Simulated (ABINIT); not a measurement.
BaZn:

```
CELL_PARAMETERS angstrom
4.07851 0.00000 0.00000
0.00000 4.07851 0.00000
0.00000 0.00000 4.07851
ATOMIC_POSITIONS crystal
Ba 0.00000 0.00000 0.00000
Zn 0.50000 0.50000 0.50000
```

The cell comes from a database or a generator and needn't be the stable form of this composition.

- Program: ABINIT 10.8.3 (patched build)
- Task: single point
- Functional: PBE
- Potentials or basis: JTH PAW PBE v2.0
- Cutoff: 599 eV
- k mesh: 7 × 7 × 7
- Occupations: fermi-dirac, width 0.05 eV
- Spin: no spin polarisation

On this cell: pressure 0.6 GPa; largest force zero by symmetry; band gap on the k mesh none (metal or under the smearing width).

The same run follows on a disturbed copy (atoms moved at random, drawn with an rms of 0.05 Å):

```
Ba Zn
1.0
     4.07851    0.00000    0.00000
     0.00000    4.07851    0.00000
     0.00000    0.00000    4.07851
Ba Zn
1 1
Direct
  0.99201 0.99925 0.00335
  0.49817 0.50186 0.48470
```

What changes?

The energy (extrapolated to zero smearing) moves by +2.7 meV/atom; pressure 0.6 GPa; largest force 0.132 eV/Å; band gap on the k mesh none (metal or under the smearing width).

Forces in eV/Å, atoms in the order of the input:
```
Ba   0.040  0.018 -0.124
Zn  -0.040 -0.018  0.124
```

Caveats: this set's barium file shifts pressures by 1.5 GPa and gaps by 0.1 eV against other sets.

Of two timed runs behind this (PBE single point; inputs of 2 atoms), the shorter took 41 s of wall time and the longer 5.2 min, on one thread of Intel Xeon Platinum 8259CL (Skylake/Cascade Lake). Launch command: `abinit run.abi > log 2>&1`. The hosts were shared with other jobs.
